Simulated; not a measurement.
Runs of the program on TiAl3. The structure is cubic, space group Pm-3m (No. 221). Conventional cell: a = 3.956 Å, b = 3.956 Å, c = 3.956 Å, α = 90.00°, β = 90.00°, γ = 90.00°. Ti (site symmetry m-3m) has 12 Al at 2.80 Å as nearest neighbours. Al (site symmetry 4/mmm) has 4 Ti at 2.80 Å and 8 Al at 2.80 Å as nearest neighbours. The cell comes from a database or a generator and needn't be the stable form of this composition.

| task | level | cutoff (eV) | basis error allowed | pressure (GPa) |
| --- | --- | --- | --- | --- |
| band structure | LDA | 182 | 0.002 eV/atom | (a) |
| single point | PBEsol | 198 | 0.001 eV/atom | -0.6 |
| band structure | r2SCAN | 182 | 0.002 eV/atom | 0.1 |
| band structure | PBEsol | 182 | 0.002 eV/atom | -0.6 |

Alike in all rows: potentials or basis all-electron LAPW, scalar-relativistic; no spin polarisation; cell as given; k mesh 7 × 7 × 7; smearing fermi-dirac 0.05 eV.

**Question.** Fill in the values left out.

**Answer.** (a) -3.8.

Not every run made on this cell is shown here.

Run times: 4 timed runs behind this (inputs of 4 atoms) took 2.5 to 7.9 s of wall time each, on 2 threads of Arm Neoverse V2 or Intel Xeon 6975P-C (Granite Rapids). For example: PBEsol single point, 2.5 s; r2SCAN band structure, 7.9 s. Each time covers all that its run computed. The hosts were shared, and the program was a development build.
